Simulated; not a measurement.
A 6-atom cell of RbOH (P2_1/m) from a materials database, relaxed with r2SCAN, was run under altered settings. All numbers are computed, without spin polarisation but where a row says otherwise.

```yaml
crystal:
  lattice:
    - [4.15638, 0.00000, 0.01568]
    - [0.00000, 4.18015, 0.00000]
    - [-1.42689, 0.00000, 5.79279]
  atoms:
    - { symbol: Rb, position: [0.17468, 0.25000, 0.28763] }
    - { symbol: Rb, position: [0.82532, 0.75000, 0.71237] }
    - { symbol: H, position: [0.47628, 0.25000, 0.91677] }
    - { symbol: H, position: [0.52372, 0.75000, 0.08323] }
    - { symbol: O, position: [0.32295, 0.25000, 0.76817] }
    - { symbol: O, position: [0.67705, 0.75000, 0.23183] }
```

The base run's other keys:
```yaml
kpoints:
  mp_grid: { grid: [4, 4, 4] }
hamiltonian:
  xc: r2scan
scf:
  occupations: { method: fixed }
  n_extra_bands: 5
```

It takes 7 iterations with 2553 plane waves at 500 eV and 30 k points, and leaves a mean stress of +0.01 GPa. The gap over this mesh is 3.911 eV. It ran on 4 threads of Intel(R) Xeon(R) Platinum 8488C (Sapphire Rapids), with other jobs on the host.

Outcomes, with energy and stress as changes against the base:
```
                               setting            outcome  ΔF (meV/atom)  Δ mean stress (GPa)  gap on the mesh (eV)  iterations  wall time
                      basis.xc_grid: 1          converged           -0.2                 0.00                 3.911           7      2.4 s
scf.occupations: methfessel_paxton 0.5          converged            0.0                 0.00                 3.911           7      3.3 s
                    scf.mixing.ndim: 1          converged            0.0                 0.00                 3.911          17      4.7 s
scf.occupations: methfessel_paxton 0.2          converged            0.0                 0.00                 3.911           7      2.9 s
             scf.occupations: cold 0.2          converged            0.0                 0.00                 3.911           7      3.5 s
          hamiltonian.dispersion: d3bj  converged, warned            -59                -0.58                 3.911           7      3.1 s
                    basis.ecutwfc: 300  converged, warned           +154                -0.15                 3.890           7        2 s
                  scf.mixing.beta: 1.0          converged            0.0                 0.00                 3.911           6      3.1 s
       kpoints.mp_grid.grid: [5, 5, 5]          converged            0.0                 0.00                 3.915           7      3.7 s
        scf.occupations: gaussian 0.05          converged            0.0                 0.00                 3.911           7      2.9 s
         hamiltonian.dispersion: rvv10          converged              –                -0.69                 3.822           7      6.5 s
                scf.mixing.beta: 0.005          converged            0.0                 0.00                 3.911          15        8 s
```
A dash marks a value that wasn't obtained or can't be compared. Stress is positive in compression. The base took 3.5 s.

- hamiltonian.dispersion: d3bj. The free energy moves by -59 meV an atom, the mean stress by -0.58 GPa and the gap on the mesh by 0.000 eV (to 3.911). A pairwise correction adds to energy, forces and stress and leaves the bands alone. Warned: dispersion damping borrowed.
- basis.ecutwfc: 300. 1185 plane waves in place of 2553. The free energy moves by +154 meV an atom, the mean stress by -0.15 GPa and the gap on the mesh by -0.021 eV (to 3.890). The basis is too small: these are errors of the cutoff. Warned: cutoff below recommended.
- hamiltonian.dispersion: rvv10. The mean stress moves by -0.69 GPa and the gap on the mesh by -0.089 eV (to 3.822).

Within 1 meV an atom, 0.1 GPa and 0.005 eV of the base stay: basis.xc_grid: 1; scf.occupations: methfessel_paxton 0.5; scf.mixing.ndim: 1; scf.occupations: methfessel_paxton 0.2; scf.occupations: cold 0.2; scf.mixing.beta: 1.0; kpoints.mp_grid.grid: [5, 5, 5]; scf.occupations: gaussian 0.05; scf.mixing.beta: 0.005.
